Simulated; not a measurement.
A 10-atom cell of B2O3 (Cmc2_1) from a materials database at its r2SCAN geometry, run in a PAW code at 2 levels of theory. No spin polarisation and no zero-point or thermal motion.

The r2SCAN input:
```yaml
crystal:
  lattice:
    - [3.9040662783, -2.3083896211, 0.0]
    - [3.9040662783, 2.3083896211, 0.0]
    - [0.0, 0.0, 4.1322417994]
  atoms:
    - { symbol: B, position: [0.3241716873, 0.0059407521, 0.4321956756] }
    - { symbol: B, position: [0.6758283127, 0.9940592479, 0.9321956756] }
    - { symbol: B, position: [0.0059407521, 0.3241716873, 0.9321956756] }
    - { symbol: B, position: [0.9940592479, 0.6758283127, 0.4321956756] }
    - { symbol: O, position: [0.2453258966, 0.7546741034, 0.4997165176] }
    - { symbol: O, position: [0.7546741034, 0.2453258966, 0.9997165176] }
    - { symbol: O, position: [0.6604686433, 0.921259961, 0.5816450706] }
    - { symbol: O, position: [0.3395313567, 0.078740039, 0.0816450706] }
    - { symbol: O, position: [0.921259961, 0.6604686433, 0.0816450706] }
    - { symbol: O, position: [0.078740039, 0.3395313567, 0.5816450706] }
kpoints:
  mp_grid: { grid: [6, 6, 6] }
  band_path:
    path:
      - [0.0, 0.0, 0.0]
      - [0.5, 0.5, 0.0]
      - [0.6625974969, 0.3374025031, 0.0]
      - [0.3374025031, -0.3374025031, 0.0]
      - [0.0, 0.0, -0.5]
      - [0.3374025031, -0.3374025031, -0.5]
      - [0.6625974969, 0.3374025031, -0.5]
      - [0.5, 0.5, -0.5]
      - [0.5, 0.0, 0.0]
      - [-0.109375, 0.109375, 0.369792]
    npoints: 1
hamiltonian:
  xc: r2scan
scf:
  occupations: { method: fixed }
  n_extra_bands: 6
output:
  forces: true
  stress: true
  eigenvalues: true
```

Main results, then, where recorded, the levels near the gap in eV from the Fermi energy (columns number the bands from 0), one row a point of the path (Γ, Y, F₀, Δ₀, Z, B₀, G₀, T, S, (-0.109, 0.109, 0.370)):
```
Crystal: 10 atoms, lattice volume = 74.480 Å³
Symmetry: 4 space group operations
Space group: Cmc21 (ITA 36)
```
```
Basis set: ecut = 500 eV, 1893 PW (Γ)
Bands: 30, of which v1, the nominal top of the filled ones, is band 24 counted from 1 (23 counted from 0)
k-points: 52 of 216 (time reversal used)
Free energy (F): -4047.442367 eV
Fermi energy:    5.499970 eV
--- Forces (eV/Å), atoms counted from 1 ---
  atom   1  B     -0.00034    -0.00026      0.00024
  atom   2  B       0.00034      0.00026      0.00024
  atom   3  B     -0.00034      0.00026      0.00024
  atom   4  B       0.00034    -0.00026      0.00024
  atom   5  O       0.00000    -0.00018    -0.00069
  atom   6  O       0.00000      0.00018    -0.00069
  atom   7  O       0.00121    -0.00094      0.00011
  atom   8  O     -0.00121      0.00094      0.00011
  atom   9  O       0.00121      0.00094      0.00011
  atom  10  O     -0.00121    -0.00094      0.00011
--- Stress (GPa, compression-positive) ---
        0.041769       0.000000       0.000000
        0.000000       0.038452       0.000000
        0.000000       0.000000       0.007835
  P = ⅓ Tr σ = 0.0294 GPa (0.294 kbar)
```
```tsv
band_19	band_20	band_21	band_22	band_23	band_24	band_25	band_26
-1.445	-1.434	-0.637	-0.316	-0.276	9.384	10.166	10.735
-1.108	-0.918	-0.825	-0.810	-0.443	10.204	10.659	10.809
-1.473	-1.203	-0.861	-0.813	-0.397	9.878	10.629	11.373
-1.473	-1.203	-0.861	-0.813	-0.397	9.878	10.629	11.373
-1.613	-0.816	-0.816	-0.051	-0.051	9.967	9.967	11.606
-1.718	-1.163	-1.163	-0.423	-0.423	10.447	10.447	10.981
-1.718	-1.163	-1.163	-0.423	-0.423	10.447	10.447	10.981
-1.605	-1.327	-1.327	-0.535	-0.535	10.459	10.459	10.574
-1.752	-1.412	-0.787	-0.447	-0.250	10.671	10.769	10.794
-1.636	-1.130	-0.919	-0.235	0.023	9.996	10.756	10.902
```

The r2SCAN gap is indirect, 9.36 eV (k = (-0.109, 0.109, 0.370) to Γ), below the direct gap of 9.66 eV at Γ.

PBE0. Against the first input these blocks differ (the band path and keys that only write files left aside):
```yaml
hamiltonian:
  xc: pbe0
```

```
Basis set: ecut = 420 eV, 1459 PW (Γ)
Bands: 30, of which v1, the nominal top of the filled ones, is band 24 counted from 1 (23 counted from 0)
k-points: 52 of 216 (time reversal used)
hybrid outer 1: dexx = +2.225e-2 eV, tail = 4.08e-5 eV
hybrid outer 2: dexx = +7.890e-7 eV, tail = 2.00e-8 eV, Δε = 2.44e-3 eV, ΔF = 5.14e-3 eV/Å
Free energy (F): -4037.522229 eV
Fermi energy:    4.155946 eV
--- Forces (eV/Å), atoms counted from 1 ---
  atom   1  B       0.03776      0.02540      0.01165
  atom   2  B     -0.03776    -0.02540      0.01165
  atom   3  B       0.03776    -0.02540      0.01165
  atom   4  B     -0.03776      0.02540      0.01165
  atom   5  O       0.00000      0.09286    -0.06467
  atom   6  O       0.00000    -0.09286    -0.06467
  atom   7  O     -0.04922    -0.03496      0.02070
  atom   8  O       0.04922      0.03496      0.02070
  atom   9  O     -0.04922      0.03496      0.02070
  atom  10  O       0.04922    -0.03496      0.02070
--- Stress (GPa, compression-positive) ---
       -2.030174       0.000000       0.000000
        0.000000      -1.774673       0.000000
        0.000000       0.000000      -1.931509
  P = ⅓ Tr σ = -1.9121 GPa (-19.121 kbar)
```
```tsv
band_19	band_20	band_21	band_22	band_23	band_24	band_25	band_26
-1.491	-1.440	-0.610	-0.322	-0.231	11.418	12.123	12.681
-1.143	-0.950	-0.857	-0.831	-0.428	12.179	12.635	12.817
-1.531	-1.263	-0.889	-0.827	-0.395	11.827	12.621	13.377
-1.531	-1.263	-0.889	-0.827	-0.395	11.827	12.621	13.377
-1.656	-0.790	-0.790	-0.071	-0.071	11.941	11.941	13.664
-1.814	-1.211	-1.211	-0.422	-0.422	12.417	12.417	12.975
-1.814	-1.211	-1.211	-0.422	-0.422	12.417	12.417	12.975
-1.664	-1.400	-1.400	-0.540	-0.540	12.429	12.429	12.563
-1.830	-1.457	-0.776	-0.450	-0.263	12.653	12.747	12.794
-1.677	-1.146	-0.924	-0.246	0.021	11.969	12.749	12.885
```

The PBE0 gap is indirect, 11.40 eV (k = (-0.109, 0.109, 0.370) to Γ), below the direct gap of 11.65 eV at Γ. With the atoms held, the mean pressure is -1.9 GPa (compression positive). The stress of a hybrid is loosely converged here.

Totals of different functionals can't be compared.

The meshes of the hybrids are coarse, so their gaps aren't converged to the digits shown.

Wall-clock times with 10 atoms in the input: PBE band structure, 11 s; r2SCAN single point, 12 s; PBE relaxation, 40 s; r2SCAN relaxation, 59 s; PBE0 single point, 7.6 min. They ran on 4 threads of AMD EPYC (Zen 3). Launch command: `dft run input.yaml --threads 4 --pin off --max-ram 6451MiB --backend cpu --events-out ev --progress --plain --runs-dir out`. Each time covers all that its run computed. The hosts were shared with other jobs. The program was a development build.
